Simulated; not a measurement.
CaPb3:

```
Pb Ca
1.0
     4.89100    0.00000    0.00000
     0.00000    4.89100    0.00000
     0.00000    0.00000    4.89100
Pb Ca
3 1
Direct
  0.50000 0.50000 0.00000
  0.50000 0.00000 0.50000
  0.00000 0.50000 0.50000
  0.00000 0.00000 0.00000
```

Base run:

```yaml
Program: an electronic-structure code
Functional: PBEsol
Potentials_or_basis: all-electron LAPW, scalar-relativistic
Cutoff: 146 eV (chosen from the basis error)
Basis_error_allowed: 0.002 eV/atom
k_mesh: 6 × 6 × 6
Occupations: fermi-dirac, width 0.05 eV
Spin: no spin polarisation
```

Its results: pressure -0.8 GPa.

**Question.** The run is repeated on the same cell with these changes: functional from PBEsol to LDA. What comes out?

**Answer.** Pressure -2.5 GPa.

LDA binds more tightly than PBEsol, so the same cell stands under less pressure.

Run times: of two timed runs behind this (inputs of 4 atoms), the shorter took 70 s of wall time and the longer 73 s, on 2 threads of Intel Xeon at 2.5 GHz (Skylake/Cascade Lake). The hosts were shared, so the times are rough. The program was a development build.
